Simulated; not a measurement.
**BN: equation of state with r2SCAN**

**What was measured.**

“Effect of nanostructuration on compressibility of cubic BN”, 2012, arxiv:1208.3664 quotes, for a bulk crystal of BN at 300 K: bulk modulus 395 ± 2 GPa.

Crystal: BN.

```
CELL_PARAMETERS angstrom
0.00000 1.81300 1.81300
1.81300 0.00000 1.81300
1.81300 1.81300 0.00000
ATOMIC_POSITIONS crystal
N 0.25000 0.25000 0.25000
B 0.00000 0.00000 0.00000
```

The cell is a database's computed one.

* Program: an electronic-structure code
* Task: equation of state
* Functional: r2SCAN
* Potentials or basis: all-electron LAPW, scalar-relativistic
* Basis error allowed: 0.001 eV/atom
* k mesh: 13 × 13 × 13
* Occupations: fermi-dirac, width 0.05 eV
* Spin: no spin polarisation

```json
{
 "Equilibrium volume": "5.88 Å³/atom",
 "Bulk modulus": "391 GPa",
 "Pressure derivative of the bulk modulus": "3.7"
}
```

Energy against volume, from the lowest point:
```
volume (Å³/atom)  energy (meV/atom)
           5.602              16.96
           5.721               5.14
           5.840               0.00
           5.959               0.96
           6.078               7.46
           6.198              18.98
           6.317              35.11
```

All runs of the series together: 120 s on 1 thread of Arm Neoverse N1 (shared host).

Measured bulk modulus of BN: 395 GPa (300 K; quoted in “Effect of nanostructuration on compressibility of cubic BN”, 2012, arxiv:1208.3664). This calculation gives 391 GPa (-1.1 %). The fit is for a static lattice scaled at fixed shape and fixed fractional positions.
